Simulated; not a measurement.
input.yaml

```yaml
crystal:
  lattice:
    - [4.6697287468, 0.0, -0.0742792476]
    - [0.0, 4.2895258435, 0.0]
    - [-2.1563181784, 0.0, 8.6174043723]
  atoms:
    - { symbol: Ca, position: [0.3974936114, 0.25, 0.2910481026] }
    - { symbol: Ca, position: [0.6025063886, 0.75, 0.7089518974] }
    - { symbol: Sb, position: [0.7624680634, 0.25, 0.01333996] }
    - { symbol: Sb, position: [0.2375319366, 0.75, 0.98666004] }
    - { symbol: Sb, position: [0.0597375767, 0.25, 0.6215150272] }
    - { symbol: Sb, position: [0.9402624233, 0.75, 0.3784849728] }
basis:
  ecutwfc: 420
kpoints:
  mp_grid: { grid: [8, 8, 4] }
  band_path:
    path:
      - [0.0, 0.0, 0.0]
      - [0.0, 0.5, 0.0]
      - [0.0, 0.5, 0.5]
      - [0.0, 0.0, 0.5]
      - [0.0, 0.0, 0.0]
      - [-0.5, 0.0, 0.5]
      - [-0.5, 0.5, 0.5]
      - [0.0, 0.5, 0.0]
      - [-0.5, 0.5, 0.0]
      - [-0.5, 0.0, 0.0]
      - [0.0, 0.0, 0.0]
    npoints: 10
hamiltonian:
  xc: pbe
scf:
  occupations: { method: gaussian, width: 0.1 }
output:
  forces: true
  stress: true
  eigenvalues: true
  populations: true
  dos: { projected: true, de: 0.02 }
  bader: false
magnetization:
  noncollinear: true
  spin_orbit: true
```

Run as
```bash
dft run input.yaml --threads 2 --pin off --max-ram 5120MiB --backend cpu --events-out ev --progress --plain --runs-dir out
```

Computed with an electronic-structure code, DFT PBE, spin-orbit coupling, plane waves, PAW.

From the run's log, abridged:

```
Pseudopotentials: kind: paw_fr
Pseudopotential: Ca, paw_fr, valence charge 10, recommended cutoff 420 eV (normal)#standard-fr
Pseudopotential: Sb, paw_fr, valence charge 15, recommended cutoff 420 eV (normal)#standard-fr
Functional definition: PBE
non-collinear run that drives no moment, with spin-orbit: no starting moment large enough to seed its density (crystal.atoms[].spin), no starting occupations that ask for one, no magnetisation constraint and no magnetic field, so the semilocal B_xc is pinned to zero
Crystal: 6 atoms, lattice volume = 171.928 Å³
Basis set: ecut = 420 eV, 3385 PW (Γ), exchange–correlation on 64×60×120 points (8 copies of the dense FFT grid, shifted against one another)
Bands: 96, of which v1, the nominal top of the filled ones, is band 80 counted from 1 (79 counted from 0)
Symmetry: 4 space group operations + 4 with time reversal
Magnetic group: BNS 11.51 (UNI 58), of the structure as read, at distance tolerance 5.6e-5 Å
k-points: 90 of 256
Projection manifold: j_resolved (fully-relativistic pseudo-atomic orbitals)
Initial density: superposition of atomic densities (chi_scale 0.1, normalization cell, long waves kept (reshape's long-wave potential 0.16 eV rms))
Initial wavefunctions: pseudopotential atomic-orbital guess
Functional: x = pbe(κ = 0.804, μ = 0.21951497), c = pbe(β = 0.06672455)
SCF iter   1: F=—  HF=-29589.136242 eV  |F-HF|=—  |Δ(HF+E_count)|=         —  Δρ=5.68e-2  dr2=1.96e1  dr2_m=0.00e0 (ungated) ethr=3.10e-3  |M|=0.00e0 ∫|m|=0.00e0 μB  |m|>n=0.0e0 m-floor=0.0e0 τ_xc=0.0e0  β_m=0.30  ⟨swp⟩=12.1  Hψ=24932  notcnv=0  defer=16
spin=Noncollinear: Kerker preconditioning applied to the charge; magnetization (m_x, m_y, m_z) channels mix plain (no charge-response kernel on spin).
SCF iter   2: F=—  HF=-29586.786519 eV  |F-HF|=—  |Δ(HF+E_count)|=    2.35e0  Δρ=3.23e-2  dr2=7.30e0  dr2_m=0.00e0 (ungated) ethr=3.10e-3  |M|=0.00e0 ∫|m|=0.00e0 μB  |m|>n=0.0e0 m-floor=0.0e0 τ_xc=0.0e0  β_m=0.48  ⟨swp⟩=3.1  Hψ=7385  notcnv=0  defer=772
SCF iter   3: F=—  HF=-29585.404808 eV  |F-HF|=—  |Δ(HF+E_count)|=    1.38e0  Δρ=1.14e-2  dr2=1.18e0  dr2_m=0.00e0 (ungated) ethr=3.10e-3  |M|=0.00e0 ∫|m|=0.00e0 μB  |m|>n=0.0e0 m-floor=0.0e0 τ_xc=0.0e0  β_m=0.62  ⟨swp⟩=4.7  Hψ=9392  notcnv=0  defer=822
SCF iter   4: F=—  HF=-29585.155663 eV  |F-HF|=—  |Δ(HF+E_count)|=   2.49e-1  Δρ=4.57e-3  dr2=5.40e-2  dr2_m=0.00e0 (ungated) ethr=1.48e-3  |M|=0.00e0 ∫|m|=0.00e0 μB  |m|>n=0.0e0 m-floor=0.0e0 τ_xc=0.0e0  β_m=0.78  ⟨swp⟩=3.5  Hψ=6415  notcnv=0  defer=880
SCF iter   5: F=—  HF=-29585.145097 eV  |F-HF|=—  |Δ(HF+E_count)|=   1.06e-2  Δρ=1.52e-3  dr2=1.12e-2  dr2_m=0.00e0 (ungated) ethr=6.75e-5  |M|=0.00e0 ∫|m|=0.00e0 μB  |m|>n=0.0e0 m-floor=0.0e0 τ_xc=0.0e0  β_m=0.89  ⟨swp⟩=2.2  Hψ=7567  notcnv=0  defer=872
SCF iter   6: F=—  HF=-29585.143925 eV  |F-HF|=—  |Δ(HF+E_count)|=   1.17e-3  Δρ=6.62e-4  dr2=3.13e-3  dr2_m=0.00e0 (ungated) ethr=1.40e-5  |M|=0.00e0 ∫|m|=0.00e0 μB  |m|>n=0.0e0 m-floor=0.0e0 τ_xc=0.0e0  β_m=0.94  ⟨swp⟩=2.0  Hψ=7516  notcnv=0  defer=872
SCF iter   7: F=—  HF=-29585.143352 eV  |F-HF|=—  |Δ(HF+E_count)|=   5.74e-4  Δρ=1.79e-4  dr2=1.74e-4  dr2_m=0.00e0 (ungated) ethr=3.92e-6  |M|=0.00e0 ∫|m|=0.00e0 μB  |m|>n=0.0e0 m-floor=0.0e0 τ_xc=0.0e0  β_m=0.97  ⟨swp⟩=2.0  Hψ=4622  notcnv=0  defer=872
SCF iter   8: F=—  HF=-29585.143326 eV  |F-HF|=—  |Δ(HF+E_count)|=   2.51e-5  Δρ=7.10e-5  dr2=2.59e-5  dr2_m=0.00e0 (ungated) ethr=2.18e-7  |M|=0.00e0 ∫|m|=0.00e0 μB  |m|>n=0.0e0 m-floor=0.0e0 τ_xc=0.0e0  β_m=0.99  ⟨swp⟩=2.0  Hψ=4676  notcnv=0  defer=872
SCF iter   9: F=—  HF=-29585.143329 eV  |F-HF|=—  |Δ(HF+E_count)|=   2.35e-6  Δρ=2.55e-5  dr2=3.52e-6  dr2_m=0.00e0 (ungated) ethr=3.24e-8  |M|=0.00e0 ∫|m|=0.00e0 μB  |m|>n=0.0e0 m-floor=0.0e0 τ_xc=0.0e0  β_m=0.99  ⟨swp⟩=2.1  Hψ=5529  notcnv=0  defer=876
SCF iter  10: F=—  HF=-29585.143328 eV  |F-HF|=—  |Δ(HF+E_count)|=   5.57e-7  Δρ=8.55e-6  dr2=3.02e-7  dr2_m=0.00e0 (ungated) ethr=4.40e-9  |M|=0.00e0 ∫|m|=0.00e0 μB  |m|>n=0.0e0 m-floor=0.0e0 τ_xc=0.0e0  β_m=1.00  ⟨swp⟩=2.0  Hψ=5511  notcnv=0  defer=876
SCF iter  11: F=-29585.143328 eV  HF=-29585.143328 eV  |F-HF|=1.74e-9  |Δ(HF+E_count)|=   4.89e-8  Δρ=2.60e-6  dr2=1.39e-8  dr2_m=0.00e0 (ungated) ethr=1.25e-10  |M|=0.00e0 ∫|m|=0.00e0 μB  |m|>n=0.0e0 m-floor=0.0e0 τ_xc=0.0e0  ⟨swp⟩=16.4  Hψ=23528  notcnv=0
SCF 1 converged in 11 iterations: F = -29585.143328 eV  dr2 = 1.39e-8
SCF converged after 11 iterations
Magnetization: |M| = 0.0000 μB, M = (+0.0000, +0.0000, +0.0000) μB
Absolute magnetization: 0.0000 μB (∫|m|)
  site 0: m = (+0.0000, +0.0000, +0.0000) μB, |m| = 0.0000 μB  (R = 1.34 Å)
  site 1: m = (+0.0000, +0.0000, +0.0000) μB, |m| = 0.0000 μB  (R = 1.34 Å)
  site 2: m = (+0.0000, +0.0000, +0.0000) μB, |m| = 0.0000 μB  (R = 1.29 Å)
  site 3: m = (+0.0000, +0.0000, +0.0000) μB, |m| = 0.0000 μB  (R = 1.29 Å)
  site 4: m = (+0.0000, +0.0000, +0.0000) μB, |m| = 0.0000 μB  (R = 1.23 Å)
  site 5: m = (+0.0000, +0.0000, +0.0000) μB, |m| = 0.0000 μB  (R = 1.23 Å)
Free energy (F): -29585.143328 eV
Harris-Foulkes:  -29585.143328 eV  (|F-HF|=1.74e-9)
Internal energy: -29585.135454 eV  (E = F + TS)
E sigma→0 (E₀):  -29585.139391 eV
Entropy (-TS):   -0.007875 eV (-1.312 meV/atom)
Fermi energy:    9.674648 eV
--- Per-component energies (eV) ---
  E_band       = -923.438177
  E_kinetic    = 1386.123448
  E_local      = -7760.648214  (includes V_loc(G=0)·N_el)
  E_nonlocal   = 1578.134153
  E_hartree    = 3356.261553
  E_xc         = -830.308852
  E_vxc        = -729.814376  (∫ρ·V_xc dr)
  E_paw        = -20029.974496  (= ΣΔE_a)
  E_vpaw       = -2109.755146  (= ΣTr[D̂ρ^β])
  E_aug_tail   = -0.000019  (compensation charges beyond the density's cutoff)
  E_ewald      = -7284.723025
  E_smearing   = -0.007875  (= −TS)
--- Forces (eV/Å), atoms counted from 1 ---
  atom   1  Ca    -0.00016734     0.00000000    -0.01256989
  atom   2  Ca     0.00016734     0.00000000     0.01256989
  atom   3  Sb    -0.00282900     0.00000000    -0.00377759
  atom   4  Sb     0.00282900     0.00000000     0.00377759
  atom   5  Sb    -0.00029179     0.00000000     0.01887267
  atom   6  Sb     0.00029179     0.00000000    -0.01887267
--- Stress (GPa, compression-positive) ---
        0.063491       0.000000      -0.007078
        0.000000       0.100644       0.000000
       -0.007078       0.000000      -0.006260
  P = ⅓ Tr σ = 0.0526 GPa (0.526 kbar)
--- Band table (eV; the first three rows and the last of 90) ---
  k-point 0: bands = ["-31.6069", "-31.6069", "-31.6049", "-31.6049", "-20.0593", "-20.0593", "-20.0245", "-20.0245", "-19.9285", "-19.9285", "-19.9240", "-19.9240", "-19.8657", "-19.8657", "-19.8265", "-19.8265", "-19.7585", "-19.7585", "-19.7530", "-19.7530", "-18.8510", "-18.8510", "-18.8042", "-18.8042", "-18.7236", "-18.7236", "-18.7108", "-18.7108", "-18.6889", "-18.6889", "-18.6608", "-18.6608", "-18.6546", "-18.6546", "-18.6060", "-18.6060", "-18.5353", "-18.5353", "-18.5315", "-18.5315", "-18.5194", "-18.5194", "-18.4917", "-18.4917", "-12.8960", "-12.8960", "-12.8828", "-12.8828", "-12.5374", "-12.5374", "-12.5210", "-12.5210", "-12.4966", "-12.4966", "-12.4867", "-12.4867", "-1.78 ...
  k-point 1: bands = ["-31.6069", "-31.6069", "-31.6049", "-31.6049", "-20.0593", "-20.0593", "-20.0245", "-20.0245", "-19.9285", "-19.9285", "-19.9240", "-19.9240", "-19.8657", "-19.8657", "-19.8265", "-19.8265", "-19.7585", "-19.7585", "-19.7530", "-19.7530", "-18.8510", "-18.8510", "-18.8042", "-18.8042", "-18.7236", "-18.7236", "-18.7108", "-18.7108", "-18.6889", "-18.6889", "-18.6608", "-18.6608", "-18.6546", "-18.6546", "-18.6060", "-18.6060", "-18.5353", "-18.5353", "-18.5315", "-18.5315", "-18.5194", "-18.5194", "-18.4917", "-18.4917", "-12.8950", "-12.8950", "-12.8837", "-12.8837", "-12.5360", "-12.5360", "-12.5221", "-12.5221", "-12.4962", "-12.4962", "-12.4874", "-12.4874", "-1.68 ...
  k-point 2: bands = ["-31.6069", "-31.6069", "-31.6049", "-31.6049", "-20.0593", "-20.0593", "-20.0245", "-20.0245", "-19.9285", "-19.9285", "-19.9240", "-19.9240", "-19.8657", "-19.8657", "-19.8265", "-19.8265", "-19.7585", "-19.7585", "-19.7530", "-19.7530", "-18.8510", "-18.8510", "-18.8042", "-18.8042", "-18.7236", "-18.7236", "-18.7108", "-18.7108", "-18.6889", "-18.6889", "-18.6608", "-18.6608", "-18.6546", "-18.6546", "-18.6060", "-18.6060", "-18.5353", "-18.5353", "-18.5315", "-18.5315", "-18.5194", "-18.5194", "-18.4917", "-18.4917", "-12.8938", "-12.8938", "-12.8848", "-12.8848", "-12.5344", "-12.5344", "-12.5236", "-12.5236", "-12.4956", "-12.4956", "-12.4881", "-12.4881", "-1.44 ...
  k-point 89: bands = ["-31.6041", "-31.6041", "-31.6041", "-31.6041", "-20.0407", "-20.0407", "-20.0407", "-20.0407", "-19.9246", "-19.9246", "-19.9246", "-19.9246", "-19.8454", "-19.8454", "-19.8454", "-19.8454", "-19.7537", "-19.7537", "-19.7537", "-19.7537", "-18.8262", "-18.8262", "-18.8262", "-18.8262", "-18.7256", "-18.7256", "-18.7256", "-18.7256", "-18.6674", "-18.6674", "-18.6674", "-18.6674", "-18.6273", "-18.6273", "-18.6273", "-18.6273", "-18.5446", "-18.5446", "-18.5446", "-18.5446", "-18.4977", "-18.4977", "-18.4977", "-18.4977", "-12.8998", "-12.8998", "-12.8998", "-12.8998", "-12.5341", "-12.5341", "-12.5341", "-12.5341", "-12.5132", "-12.5132", "-12.5132", "-12.5132", "0.43 ...
--- Löwdin populations: 6 sites ---
  site symbol q [e]
     0     Ca      8.4235
     1     Ca      8.4235
     2     Sb     15.4754
     3     Sb     15.4754
     4     Sb     15.6661
     5     Sb     15.6661
  spilling = 0.010875 (of n_electrons = 80.000000)
```

The run converged.

It took 5.6 min on 2 threads of Arm Neoverse V2, with other jobs on the host, peak memory 2.6 GiB.